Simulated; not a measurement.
# CrSBr (Pmmn): band structure with PBEsol

Aim: the band structure of CrSBr with PBEsol.

Everything below comes from runs of the program. Logs are shortened: lines on timing, memory, paths and dates and some standing lists are left out, and cuts for length are marked.

**Experimental background.**

“Large Exciton Binding Energy in the Bulk van der Waals Magnet CrSBr”, 2024, arxiv:2403.13897 quotes, for a bulk crystal of CrSBr: band gap 1.5 ± 0.2 eV.

The runs below are set against these values where they give the same quantity.

### Step 1. The structure

Symmetry: Pmmn, No. 59, orthorhombic system. The conventional cell has a = 3.540 Å, b = 4.755 Å, c = 8.394 Å, α = 90.00°, β = 90.00°, γ = 90.00°. Br (site symmetry mm2) is surrounded by 2 Cr at 2.51 Å. Cr (site symmetry mm2) is surrounded by 4 S at 2.39 to 2.42 Å and 2 Br at 2.51 Å. Around S (site symmetry mm2) lie 4 Cr at 2.39 to 2.42 Å.

The cell is a database's computed one.

### Step 2. Band structure, PBEsol, collinear spin, ferromagnetic start

input.yaml reads:

```yaml
crystal:
  lattice:
    - [3.54045614, 0.0, 0.0]
    - [0.0, 4.75547185, 0.0]
    - [0.0, 0.0, 8.39404235]
  atoms:
    - { symbol: Br, position: [0.5, 0.5, 0.33404214] }
    - { symbol: Br, position: [0.0, 0.0, 0.66595786] }
    - { symbol: Cr, position: [0.0, 0.5, 0.1212566], spin: 3.0 }
    - { symbol: Cr, position: [0.5, 0.0, 0.8787434], spin: 3.0 }
    - { symbol: S, position: [0.0, 0.0, 0.07049857] }
    - { symbol: S, position: [0.5, 0.5, 0.92950143] }
hamiltonian:
  xc: pbesol
  pseudopotentials: { kind: paw }
magnetization:
  spin_polarized: true
kpoints:
  mp_grid: { grid: [8, 6, 3] }
  band_path:
    path:
      - [[0.0, 0.0, 0.0], [0.5, 0.0, 0.0], [0.5, 0.5, 0.0], [0.0, 0.5, 0.0], [0.0, 0.0, 0.0], [0.0, 0.0, 0.5], [0.5, 0.0, 0.5], [0.5, 0.5, 0.5], [0.0, 0.5, 0.5], [0.0, 0.0, 0.5]]
      - [[0.0, 0.5, 0.0], [0.0, 0.5, 0.5]]
      - [[0.5, 0.0, 0.5], [0.5, 0.0, 0.0]]
      - [[0.5, 0.5, 0.0], [0.5, 0.5, 0.5]]
    npoints: 14
scf:
  occupations: { method: fermi_dirac, width: 0.05 }
  n_extra_bands: 15
output:
  forces: true
  stress: true
  eigenvalues: true
  fatbands: true
```

Potentials or basis: built-in PAW.

The run is started by

```bash
$ dft run input.yaml --threads 2 --pin off --max-ram 5632MiB --backend cpu --events-out ev --progress --plain --runs-dir out
```

The program printed:

```text
Warning: RAYON_NUM_THREADS=2 ignored (pool sized by the plan → 2); use --threads N
scf.n_extra_bands = 15 over 27 filled bands (N_el = 54.0): the run solves 42 bands
Engine: dft, aarch64-unknown-linux-gnu
Pseudopotentials: kind: paw
Pseudopotential: Br, paw, valence charge 7, recommended cutoff 420 eV (normal), Br.paw
Pseudopotential: Cr, paw, valence charge 14, recommended cutoff 420 eV (normal), Cr.paw
Pseudopotential: S, paw, valence charge 6, recommended cutoff 420 eV (normal), S.paw
Functional definition: PBEsol
  exchange = pbesol_x
  correlation = pbesol_c
Crystal: 6 atoms, lattice volume = 141.327 Å³
Basis set: ecut = 420 eV, 2721 PW (Γ), exchange–correlation on 48×64×120 points (8 copies of the dense FFT grid, shifted against one another)
Bands: 42, of which v1, the nominal top of the filled ones, is band 27 counted from 1 (26 counted from 0)
Symmetry: 8 space group operations
Space group: Pmmn (ITA 59), of the structure as read, at distance tolerance 5.2e-5 Å
Magnetic group: BNS 59.405 (UNI 503), of the structure as read, at distance tolerance 5.2e-5 Å
k-points: 40 of 144
Non-local potential: Br, projectors of the file, l = 0: 2, l = 1: 2, l = 2: 2
Non-local potential: Cr, projectors of the file, l = 0: 3, l = 1: 2, l = 2: 3, l = 3: 1
Non-local potential: S, projectors of the file, l = 0: 2, l = 1: 2, l = 2: 2
PAW form: soft (Blöchl's): semilocal exchange-correlation on the pseudo side does not see the compensation charge
PAW frozen core: Br, regenerated for the run's functional, and the local potential with it (the file was generated under x = pbe(κ = 0.804, μ = 0.2195149727645171), c = pbe(β = 0.06672455060314922))
PAW frozen core: Cr, regenerated for the run's functional, and the local potential with it (the file was generated under x = pbe(κ = 0.804, μ = 0.2195149727645171), c = pbe(β = 0.06672455060314922))
PAW frozen core: S, regenerated for the run's functional, and the local potential with it (the file was generated under x = pbe(κ = 0.804, μ = 0.2195149727645171), c = pbe(β = 0.06672455060314922))
PAW one-centre angular grid: Br, 110 points (default); XC on 64 Gauss nodes
PAW one-centre angular grid: Cr, 590 points (default); XC on 64 Gauss nodes
PAW one-centre angular grid: S, 110 points (default); XC on 64 Gauss nodes
Initial density: superposition of atomic densities (chi_scale 0.1, normalization cell, long waves kept (reshape's long-wave potential 0.92 eV rms))
Starting moments: Σ|m| = 6 μB on 2 of 6 sites
[... 19 lines left out ...]
SCF iter  14: F=—  HF=-13945.469338 eV  |F-HF|=—  |Δ(HF+E_count)|=   3.15e-7  Δρ=1.54e-6 (↑1.47e-6 ↓1.54e-6)  dr2=2.41e-8  dr2_m=1.03e-10  M=6.000 μB ∫|m|=6.661 μB  β_m=1.00  ethr=9.77e-10  ⟨swp⟩=2.5  Hψ=5300  notcnv=0  defer=541
SCF iter  15: F=-13945.469338 eV  HF=-13945.469338 eV  |F-HF|=7.26e-10  |Δ(HF+E_count)|=   3.08e-8  Δρ=8.35e-7 (↑8.35e-7 ↓4.79e-7)  dr2=3.35e-9  dr2_m=7.08e-11  M=6.000 μB ∫|m|=6.661 μB  ethr=4.46e-11  ⟨swp⟩=11.4  Hψ=18221  notcnv=0
SCF 1 converged in 15 iterations: F = -13945.469338 eV  dr2 = 3.35e-9
NSCF: frozen V_eff on 172 k-points
SCF converged after 15 iterations
Magnetization: 6.0000 μB (30.0000 up, 24.0000 down)
Absolute magnetization: 6.6572 μB (∫|ρ↑−ρ↓|, with the PAW one-centre terms)
Spin contamination: 0.1288 ħ² per cell (⟨S²⟩ above its minimum at these occupations)
Per-site moments (μB) at R_I (Å): [(0.008090837864046104, 1.0373346386238878), (0.008090837864046012, 1.0373346386238878), (2.706923163707207, 0.9869464738661129), (2.706923163707207, 0.9869464738661129), (-0.10142871052154509, 0.9869464738661129), (-0.10142871052154487, 0.9869464738661129)]
Free energy (F): -13945.469338 eV
Harris-Foulkes:  -13945.469338 eV  (|F-HF|=7.26e-10)
Internal energy: -13945.468321 eV  (E = F + TS)
E sigma→0 (E₀):  -13945.468830 eV
Entropy (-TS):   -0.001017 eV (-0.169 meV/atom)
Fermi energy:    5.673546 eV
--- Per-component energies (eV) ---
  E_band       = -688.567533
  E_kinetic    = 1160.403961
  E_local      = -6831.278173  (includes V_loc(G=0)·N_el)
  E_nonlocal   = 364.465412
  E_hartree    = 2932.823784
  E_xc         = -988.772020
  E_vxc        = -732.561933  (∫ρ·V_xc dr)
  E_paw        = -7912.489906  (= ΣΔE_a)
  E_vpaw       = -515.249693  (= ΣTr[D̂ρ^β])
  E_aug_tail   = 0.000734  (compensation charges beyond the density's cutoff)
  E_ewald      = -2671.250551
  E_core_change = 0.628438  (= ΣΔE_core)
  E_smearing   = -0.001017  (= −TS)
  E_closure    = -0.000000  (closes the sum)
  Σ components = -13945.469338   (vs F -13945.469338, Δ=0.00e0)
--- Forces (eV/Å), atoms counted from 1 ---
  atom   1  Br     0.00000000     0.00000000    -0.26402723
  atom   2  Br     0.00000000     0.00000000     0.26402723
  atom   3  Cr     0.00000000     0.00000000    -0.11820957
  atom   4  Cr     0.00000000     0.00000000     0.11820957
  atom   5  S      0.00000000     0.00000000    -0.34159630
  atom   6  S      0.00000000     0.00000000     0.34159630
  max |Σ_I F_I| component: 0.00e0 eV/Å
--- Stress (GPa, compression-positive) ---
       -3.135424       0.000000       0.000000
        0.000000      -3.031313       0.000000
        0.000000       0.000000      -2.471209
  P = ⅓ Tr σ = -2.8793 GPa (-28.793 kbar)
--- Band table (eV; the first three rows and the last of 80) ---
  k-point 0 ↑: bands = ["-67.0221", "-67.0208", "-38.5226", "-38.5120", "-38.4939", "-38.4860", "-38.4542", "-38.4491", "-9.5147", "-9.2178", "-8.0991", "-6.4504", "0.0431", "0.5045", "1.1322", "1.7868", "2.4019", "2.6010", "2.7189", "2.7284", "3.3196", "3.9100", "3.9442", "4.1986", "4.3936", "4.4828", "4.5644", "4.7916", "5.2922", "5.3959", "5.9572", "6.0086", "7.3063", "7.4406", "10.1451", "10.2621", "12.1297", "12.7481", "12.8733", "13.3728", "14.0030", "14.8781"]
  k-point 1 ↑: bands = ["-67.0221", "-67.0208", "-38.5226", "-38.5120", "-38.4939", "-38.4860", "-38.4542", "-38.4491", "-9.4504", "-9.3019", "-8.0767", "-6.4503", "0.0452", "0.3568", "1.3529", "1.7926", "2.3684", "2.4686", "2.8719", "2.8916", "3.3915", "3.5865", "3.9443", "4.2252", "4.3935", "4.4827", "4.4878", "4.7205", "5.1149", "5.5617", "5.8603", "6.0972", "7.3590", "7.4247", "10.4763", "10.8392", "11.9974", "12.3211", "12.9923", "13.0256", "13.6809", "14.5657"]
  k-point 2 ↑: bands = ["-67.0220", "-67.0208", "-38.5224", "-38.5134", "-38.4929", "-38.4863", "-38.4538", "-38.4495", "-9.4754", "-9.2223", "-8.0025", "-6.5544", "-0.2008", "0.7811", "1.0194", "1.8046", "2.3398", "2.5107", "2.5838", "2.7655", "3.3194", "3.7441", "3.7926", "3.8790", "4.3179", "4.5771", "4.7167", "4.9164", "4.9751", "4.9952", "6.4609", "6.9999", "7.3553", "7.4986", "10.5633", "10.5897", "12.1742", "12.3618", "12.4151", "13.4800", "14.3594", "14.6980"]
  k-point 39 ↓: bands = ["-64.0600", "-64.0600", "-35.6033", "-35.6033", "-35.5894", "-35.5894", "-35.5357", "-35.5357", "-8.8779", "-8.8779", "-6.8680", "-6.8680", "-0.1856", "-0.1856", "1.4126", "1.4126", "2.1578", "2.1578", "2.6100", "2.6100", "2.8633", "2.8633", "3.6972", "3.6972", "7.1586", "7.1586", "7.6506", "7.6506", "7.7735", "7.7735", "8.8988", "8.8988", "9.0749", "9.0749", "11.9249", "11.9249", "12.8086", "12.8086", "13.7175", "13.7175", "14.3228", "14.3228"]
```

Run time: 51 s. Hardware: 2 threads of Arm Neoverse V2, shared host; peak memory 1 GiB.

What came out:

- Free energy: -13945.4693 eV
- Pressure: -2.9 GPa
- Largest force: 0.342 eV/Å
- Band gap on the k mesh: 0.30 eV, direct
- Band gap along the path: 0.25 eV, direct
- Net moment: 6.00 μB per cell
- Absolute moment: 6.66 μB per cell
- Site moments: Br +0.01; Cr +2.71; S -0.10 μB

Forces in eV/Å, atoms in the order of the input:
```
Br   0.000  0.000 -0.264
Br   0.000  0.000  0.264
Cr   0.000  0.000 -0.118
Cr   0.000  0.000  0.118
S    0.000  0.000 -0.342
S    0.000  0.000  0.342
```

Levels at the corners of the path, in eV from the valence-band top:
Spin up:
```tsv
point	band 28	band 29	band 30	band 31	band 32	band 33
Γ	-0.80	-0.30	-0.20	0.36	0.42	1.71
X	-0.89	-0.57	-0.57	0.30	0.30	1.69
S	-0.87	-0.56	-0.56	1.84	1.84	2.30
Y	-0.61	-0.48	-0.48	2.00	2.00	2.27
Γ	-0.80	-0.30	-0.20	0.36	0.42	1.71
Z	-0.90	-0.51	0.00	0.25	0.52	1.80
U	-0.89	-0.54	-0.54	0.31	0.31	1.69
R	-0.88	-0.61	-0.61	1.74	1.74	2.23
T	-0.62	-0.59	-0.59	2.00	2.00	2.18
Z	-0.90	-0.51	0.00	0.25	0.52	1.80
Y	-0.61	-0.48	-0.48	2.00	2.00	2.27
T	-0.62	-0.59	-0.59	2.00	2.00	2.18
U	-0.89	-0.54	-0.54	0.31	0.31	1.69
X	-0.89	-0.57	-0.57	0.30	0.30	1.69
S	-0.87	-0.56	-0.56	1.84	1.84	2.30
R	-0.88	-0.61	-0.61	1.74	1.74	2.23
```
Spin down:
| point | band 22 | band 23 | band 24 | band 25 | band 26 | band 27 |
| --- | --- | --- | --- | --- | --- | --- |
| Γ | -1.31 | -0.80 | -0.72 | 1.04 | 1.13 | 1.21 |
| X | -2.16 | -1.90 | -1.90 | 1.31 | 1.31 | 1.76 |
| S | -2.65 | -1.96 | -1.96 | 1.59 | 1.59 | 2.11 |
| Y | -1.80 | -1.73 | -1.73 | 1.11 | 1.11 | 1.91 |
| Γ | -1.31 | -0.80 | -0.72 | 1.04 | 1.13 | 1.21 |
| Z | -1.96 | -0.89 | -0.79 | 1.09 | 1.13 | 1.20 |
| U | -2.17 | -1.91 | -1.91 | 1.35 | 1.35 | 1.78 |
| R | -2.76 | -1.87 | -1.87 | 1.56 | 1.56 | 2.04 |
| T | -1.79 | -1.21 | -1.21 | 1.11 | 1.11 | 1.90 |
| Z | -1.96 | -0.89 | -0.79 | 1.09 | 1.13 | 1.20 |
| Y | -1.80 | -1.73 | -1.73 | 1.11 | 1.11 | 1.91 |
| T | -1.79 | -1.21 | -1.21 | 1.11 | 1.11 | 1.90 |
| U | -2.17 | -1.91 | -1.91 | 1.35 | 1.35 | 1.78 |
| X | -2.16 | -1.90 | -1.90 | 1.31 | 1.31 | 1.76 |
| S | -2.65 | -1.96 | -1.96 | 1.59 | 1.59 | 2.11 |
| R | -2.76 | -1.87 | -1.87 | 1.56 | 1.56 | 2.04 |

Caveat: only a ferromagnetic start was run, and an antiferromagnetic order may lie lower in energy; the PAW data sets come from PBE, with cores solved anew for the run's functional, which leaves a small shift of forces and pressure.

### Step 3. Against experiment

Step 2. Against the measured gap of CrSBr, 1.5 eV (quoted in “Large Exciton Binding Energy in the Bulk van der Waals Magnet CrSBr”, 2024, arxiv:2403.13897), the calculated 0.25 eV is off by -1.25 eV. So large a miss can be the level of theory's own, or it may mean another phase, state or a wrong row. Spin-orbit coupling on Br is left out. The value is that of PBEsol, without temperature or zero-point motion. Semilocal functionals fall short of measured gaps as a rule. The run's magnetic order (collinear spin, ferromagnetic start) needn't be the measured crystal's. The cell is a database's relaxed one, not the measured one, which moves gaps too.
